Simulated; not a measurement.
Wanted: the native input for a run.

- Task: relaxation of cell and atoms
- Functional: LDA
- Potentials or basis: built-in PAW
- Cutoff: 420 eV (not typed: the program's choice for these potentials)
- k mesh: 7 × 7 × 7
- Occupations: fermi-dirac, width 0.05 eV
- Spin: no spin polarisation

The system is YSi.

```
CELL_PARAMETERS angstrom
2.14330 -5.28377 0.00000
2.14330 5.28377 0.00000
0.00000 0.00000 3.83365
ATOMIC_POSITIONS crystal
Y 0.85937 0.14063 0.25000
Y 0.14063 0.85937 0.75000
Si 0.57552 0.42448 0.25000
Si 0.42448 0.57552 0.75000
```

The cell is a database's computed one.

The input as run:

input.yaml

```yaml
crystal:
  lattice:
    - [2.1432990152, -5.2837738283, 0.0]
    - [2.1432990152, 5.2837738283, 0.0]
    - [0.0, 0.0, 3.83365494]
  atoms:
    - { symbol: "Y", position: [0.85937218, 0.14062782, 0.25] }
    - { symbol: "Y", position: [0.14062782, 0.85937218, 0.75] }
    - { symbol: Si, position: [0.57552388, 0.42447612, 0.25] }
    - { symbol: Si, position: [0.42447612, 0.57552388, 0.75] }
hamiltonian:
  xc: lda
  pseudopotentials: { kind: paw }
kpoints:
  mp_grid: { grid: [7, 7, 7] }
scf:
  occupations: { method: fermi_dirac, width: 0.05 }
output:
  forces: true
  stress: true
relax:
  f_tol: 0.01
  max_steps: 40
  cell: { stress_tol: 0.05 }
```

Potentials or basis: built-in PAW.

Command:

```bash
$ dft run input.yaml --threads 2 --pin off --max-ram 5632MiB --backend cpu --events-out ev --progress --plain --runs-dir out
```

It gave:

```json
{"Relaxed volume": "20.59 Å³/atom", "Relaxed cell": "a = 5.595 Å, b = 5.595 Å, c = 3.782 Å, α = 90.00°, β = 90.00°, γ = 135.93°", "Space group after relaxing (to 0.05 Å)": "Cmcm (No. 63)", "Energy gained by relaxing": "18.0 meV/atom", "Ionic steps": "6", "Pressure after relaxing": "0.0 GPa"}
```

Caveat: the plane-wave basis is chosen anew once the cell has moved, so the energies of steps on either side of that aren't comparable; the PAW data sets come from PBE, with cores solved anew for the run's functional, which leaves a small shift of forces and pressure.

Run time: 5.2 s on 2 threads of AMD EPYC 9R45 96-Core Processor (Zen 5) (shared host), peak memory 0.53 GiB.
